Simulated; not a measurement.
The system is MoRu.

```xyz
2
Lattice="2.7774 0.0000 0.0000 -1.3887 2.4053 0.0000 0.0000 0.0000 4.4637" Properties=species:S:1:pos:R:3 pbc="T T T"
Ru    0.0000    1.6035    2.2319
Mo    1.3887    0.8018    0.0000
```

The cell comes from a database or a generator and needn't be the stable form of this composition.

```yaml
Program: an electronic-structure code
Task: relaxation of cell and atoms
Functional: HF
Potentials_or_basis: built-in PAW
Cutoff: "420 eV (not typed: the program's choice for these potentials)"
k_mesh: 6 × 6 × 3
Occupations: fermi-dirac, width 0.05 eV
Spin: no spin polarisation
```

At the start: volume 14.91 Å³/atom.

Problem. Where does the relaxation end?

Solution. It ends after 6 steps and the volume is 14.18 Å³/atom (-4.9 %); space group P-6m2 (No. 187, to 0.05 Å).

The path:
```csv
step,energy change (eV),largest force (eV/Å),volume (Å³)
1,0.0000,0.0000,29.82
2,-0.0819,0.0000,28.52
3,-0.0833,0.0000,28.34
4,-0.0833,0.0000,28.35
5,-0.0833,0.0000,28.35
6,-0.0822,0.0000,28.35
```

Final structure:
```xyz
2
Lattice="2.7166 0.0000 0.0000 -1.3583 2.3527 0.0000 0.0000 0.0000 4.4365" Properties=species:S:1:pos:R:3 pbc="T T T"
Ru    0.0000    1.5684    2.2182
Mo    1.3583    0.7842    0.0000
```

Caveat: the k mesh is coarse (spacing up to 0.47 Å⁻¹), so the values aren't converged, least of all with exact exchange; the plane-wave basis is chosen anew once the cell has moved, so the energies of steps on either side of that aren't comparable; the PAW data sets come from PBE, with cores solved anew for the run's functional, which leaves a small shift of forces and pressure.

Cost: the HF cell relaxation behind this (2 atoms in its input) took 3 min of wall time on one NVIDIA H100 GPU, with 2 threads of AMD EPYC 7R13 (Zen 3). The host was shared with other jobs. The program was a development build.
